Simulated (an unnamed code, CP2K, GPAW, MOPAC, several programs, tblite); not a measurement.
Many methods on one cell: Na₃PS₄ (I-43m)

Na₃PS₄ (I-43m) from a database structure, relaxed with r2SCAN in the unnamed code, was computed with several methods. Space group I-43m (No. 217), cubic; a = 6.972 Å in the conventional setting, 21.18 Å³ an atom. Around Na lie 4 S at 2.85 Å; around P lie 4 S at 2.06 Å; around S lie 1 P at 2.06 Å and 3 Na at 2.85 Å. The values are computed, spin-unpolarised, and not measurements.

```yaml
crystal:
  lattice:
    - [-3.48617, 3.48617, 3.48617]
    - [3.48617, -3.48617, 3.48617]
    - [3.48617, 3.48617, -3.48617]
  atoms:
    - { symbol: Na, position: [0.00000, 0.50000, 0.50000] }
    - { symbol: Na, position: [0.50000, 0.50000, 0.00000] }
    - { symbol: Na, position: [0.50000, 0.00000, 0.50000] }
    - { symbol: P, position: [0.00000, 0.00000, 0.00000] }
    - { symbol: S, position: [0.34124, 0.00000, 0.00000] }
    - { symbol: S, position: [0.65876, 0.65876, 0.65876] }
    - { symbol: S, position: [0.00000, 0.00000, 0.34124] }
    - { symbol: S, position: [0.00000, 0.34124, 0.00000] }
```

Gaps and times are for a single point on this cell; volume and bulk modulus come from each method's own relaxation or energy curve at fixed shape, which is too stiff where a cell has free coordinates or axes. Times are rough, from shared hosts (Arm Neoverse V1), and each method has its own mesh and cell size. A double dagger marks a value from a curve with shape and coordinates held. PM6 (MOPAC), PM7 (MOPAC), GFN1-xTB (tblite), GFN2-xTB (tblite) treat a cluster of cells at its zone centre, which samples few k points: where these miss a band edge, the gap comes out too large for that reason alone. Gaps from k meshes are read at a limited set of points (mesh, symmetry points, PBE's band edges), so each method's own least gap may be somewhat smaller. xTB and the PM methods were fitted mostly to molecules, and can miss a solid's gap by electronvolts. Minimal bases can be far off for gaps. GLLB-SC's gap includes the derivative discontinuity. d marks a direct gap, i an indirect one (no mark: not told apart), a dash a value that wasn't computed or didn't pass its checks.

| method | kind | gap (eV) | own volume (Å³/atom) | bulk modulus (GPa) | atoms computed | processor time |
| --- | --- | --- | --- | --- | --- | --- |
| light PBE (260 eV, its own mesh) | light plane-wave | 2.32 d | – | – | 8 | 1.7 s |
| PBE | semilocal | 2.29 d | 21.91 | 49‡ | 8 | 11 s |
| GFN1-xTB (tblite) | tight binding | 1.67 | 19.94‡ | 63‡ | 128 | – |
| GFN2-xTB (tblite) | tight binding | 1.80 | – | – | 128 | – |
| r2SCAN | semilocal | 2.69 d | 21.18 | 54‡ | 8 | 23 s |
| PBE/SZV (CP2K) | small basis | 1.40 i | – | – | 8 | – |
| PM6 (MOPAC) | semi-empirical | 7.74 | – | – | 128 | – |
| GLLB-SC (GPAW) | model potential | 4.15 | – | – | 8 | – |
| PM7 (MOPAC) | semi-empirical | 8.01 | – | – | 128 | – |
| PBE/DZVP (CP2K) | small basis | 2.23 d | – | – | 8 | – |

Against r2SCAN (2.69 eV) the nearest gap at the points sampled is that of light PBE (260 eV, its own mesh) (-0.37 eV) and the farthest that of PM7 (MOPAC) (+5.32 eV). r2SCAN is only a yardstick of convenience: semilocal gaps usually lie below measured ones, which GLLB-SC and hybrids aim to mend.

Volumes against r2SCAN's: PBE +3.4 %.
